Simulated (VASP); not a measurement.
**SnPd3 (Atokite): single point with PBE**

The system is SnPd3 (Atokite).

```
Sn Pd
1.0
     3.96700    0.00000    0.00000
     0.00000    3.96700    0.00000
     0.00000    0.00000    3.96700
Sn Pd
1 3
Direct
  0.00000 0.00000 0.00000
  0.50000 0.00000 0.50000
  0.00000 0.50000 0.50000
  0.50000 0.50000 0.00000
```

| Property | Result |
| --- | --- |
| Program | VASP 6.6.1 |
| Task | single point |
| Functional | PBE |
| Potentials or basis | VASP PAW PBE potentials, release 64 (Sn_d, Pd) |
| Cutoff | 520 eV |
| k mesh | 7 × 7 × 7 |
| Occupations | fermi-dirac, width 0.05 eV |
| Spin | no spin polarisation |

The pressure is 9.4 GPa and the band gap on the k mesh is none (metal or under the smearing width).

Levels at points of the mesh, in eV from the Fermi level:
```csv
k point,band 18,band 19,band 20,band 21,band 22,band 23,band 24,band 25,band 26,band 27
"(0.00, 0.00, 0.00)",-0.53,-0.21,-0.21,-0.21,-0.05,-0.05,-0.05,4.25,7.57,7.57
```

It took 30 s on 1 thread of Intel(R) Xeon(R) Platinum 8488C (Sapphire Rapids), on a shared host, peak memory 0.18 GiB.
